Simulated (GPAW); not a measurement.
Crystal: LaSe.

```
La Se
1.0
     0.00000    3.03000    3.03000
     3.03000    0.00000    3.03000
     3.03000    3.03000    0.00000
La Se
1 1
Direct
  0.00000 0.00000 0.00000
  0.50000 0.50000 0.50000
```

Program: GPAW 26.7.0. Alike in all runs: potentials or basis GPAW PAW data sets (gpaw-data 1.2.1), pw; cell as given; cutoff (eV) 800. Hardware: 1 thread of Arm Neoverse V1, with other jobs on the host.

Problem. Order these runs on this cell by their wall time, lowest first.
A. task band structure; level r2SCAN; spin SOC, no magnetisation; k mesh 6 × 6 × 6; smearing fermi-dirac 0.05 eV; band path GXWKGLUWLK,UX; band points 80; spin axis theta (degrees) 0; spin axis phi (degrees) 0
B. task band structure; level PBE; spin SOC, no magnetisation; k mesh 6 × 6 × 6; smearing fermi-dirac 0.05 eV; band path GXWKGLUWLK,UX; band points 80; spin axis theta (degrees) 0; spin axis phi (degrees) 0
C. task single point; level PBE; spin off; k mesh 8 × 8 × 8; smearing gaussian 0.021 eV

Solution. C (35 s), B (100 s), A (330 s).

Caveats: one-centre terms of the f shell are cut off; spin-orbit coupling was added after a scalar SCF, so levels and gaps hold it while energy, forces, pressure and moments don't (some runs).
